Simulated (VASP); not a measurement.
Wanted: the native input for a VASP 6.6.1 run.

```
Task                   : single point
Functional             : PBE
Potentials or basis    : VASP PAW PBE potentials, release 64 (Ti_sv, H)
Cutoff                 : 520 eV
k mesh                 : 11 × 11 × 5
Occupations            : fermi-dirac, width 0.05 eV
Spin                   : no spin polarisation
Further INCAR settings : ALGO = Normal; EDIFF = 1e-07; NBANDS = 21
```

The structure of TiH lies in POSCAR:

```
TiH
1.0
    2.8775815179      0.0000000000      0.0000000000
   -1.4387907589      2.4920586959      0.0000000000
    0.0000000000      0.0000000000      5.2632940000
Ti H
2 2
Direct
   -0.0068680000      0.0019490000      0.5060830000
    0.0009000000     -0.0038610000     -0.0022740000
    0.3239960000      0.6533850000      0.2519110000
    0.6505150000      0.3466130000      0.7584550000
```

The cell comes from a database or a generator and needn't be the stable form of this composition.

The cell isn't the ideal one: atoms moved at random, drawn with an rms of 0.05 Å.

The input as run:

INCAR

```
SYSTEM = TiH
ALGO = Normal
EDIFF = 1E-7
ENCUT = 520
GGA = PE
ISIF = 2
ISMEAR = -1
LASPH = .TRUE.
LCHARG = .FALSE.
LREAL = .FALSE.
LWAVE = .FALSE.
NBANDS = 21
NELM = 100
PREC = Accurate
SIGMA = 0.05
```

KPOINTS

```
k-points
0
G
  11 11 5
  0 0 0
```

Potentials or basis: VASP PAW PBE potentials, release 64 (Ti_sv, H).

Launch:

```sh
$ cat potpaw_PBE.64/Ti_sv/POTCAR potpaw_PBE.64/H/POTCAR > POTCAR
$ mpirun -np 1 vasp_std > vasp.out
```

It gave:

```yaml
Pressure: -0.2 GPa
Largest_force: 0.529 eV/Å
Band_gap_on_the_k_mesh: none (metal or under the smearing width)
```

Wall time 3.7 min on 1 thread of Intel(R) Xeon(R) Platinum 8259CL CPU @ 2.50GHz (Skylake/Cascade Lake) (shared host), peak memory 0.32 GiB.
